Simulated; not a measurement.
EuFe2As2:

```
Eu As Fe
1.0
    -1.95310    1.95310    6.06235
     1.95310   -1.95310    6.06235
     1.95310    1.95310   -6.06235
Eu As Fe
1 2 2
Direct
  0.00000 0.00000 0.00000
  0.63750 0.63750 0.00000
  0.36250 0.36250 0.00000
  0.75000 0.25000 0.50000
  0.25000 0.75000 0.50000
```

| Property | Result |
| --- | --- |
| Program | unnamed code |
| Task | relaxation of cell and atoms |
| Functional | PBE |
| Dispersion | D4 |
| Potentials or basis | built-in PAW |
| Cutoff | 420 eV (not typed: the program's choice for these potentials) |
| k mesh | 10 × 10 × 10 |
| Occupations | fermi-dirac, width 0.05 eV |
| Spin | collinear spin, ferromagnetic start |
| Starting moments | [7.0, 0.0, 0.0, 3.0, 3.0] μB |

At the start: volume 18.50 Å³/atom.

Question: Where does the relaxation end?

Answer: It ends after 10 steps and the volume is 16.24 Å³/atom (-12.2 %); space group I4/mmm (No. 139, to 0.05 Å); moment 6.84 μB per cell.

The path:
```csv
step,energy change (eV),largest force (eV/Å),volume (Å³)
1,0.0000,0.6868,92.50
2,-0.2192,0.7998,82.86
3,-0.2823,0.1781,83.78
4,-0.3371,0.0713,83.27
5,-0.3908,0.4785,82.53
6,-0.4115,0.0001,82.03
7,-0.4149,0.0457,81.21
8,-0.4149,0.0130,81.26
9,-0.4150,0.0029,81.22
10,-0.4116,0.0025,81.22
```

Final structure:
```cif
data_structure
_symmetry_space_group_name_H-M 'P 1'
_symmetry_Int_Tables_number 1
_cell_length_a 5.9089
_cell_length_b 5.9089
_cell_length_c 5.9089
_cell_angle_alpha 140.952
_cell_angle_beta 140.952
_cell_angle_gamma 56.410
_cell_volume 81.22
loop_
_atom_site_label
_atom_site_type_symbol
_atom_site_fract_x
_atom_site_fract_y
_atom_site_fract_z
_atom_site_occupancy
Eu1 Eu 0.00000 0.00000 0.00000 1
As1 As 0.63737 0.63737 0.00000 1
As2 As 0.36263 0.36263 0.00000 1
Fe1 Fe 0.75000 0.25000 0.50000 1
Fe2 Fe 0.25000 0.75000 0.50000 1
```

Caveat: the plane-wave basis is chosen anew once the cell has moved, so the energies of steps on either side of that aren't comparable; the volume moved by -12 % from the deposited cell, more than functionals usually miss; without U or exact exchange the f levels are misplaced, which can close gaps and shift moments and volumes; only a ferromagnetic start was run, and an antiferromagnetic order may lie lower in energy; pairwise dispersion overbinds metals, which lowers pressure and volume.

Cost: the PBE+D4 cell relaxation behind this (5 atoms in its input) took 6.1 min (wall time) on 2 threads of Intel Xeon Platinum 8488C (Sapphire Rapids), with a peak memory of 1.4 GiB. Launch command: `dft run input.yaml --threads 2 --pin off --max-ram 5632MiB --backend cpu --events-out ev --progress --plain --runs-dir out`. The host was shared, and the program was a development build.
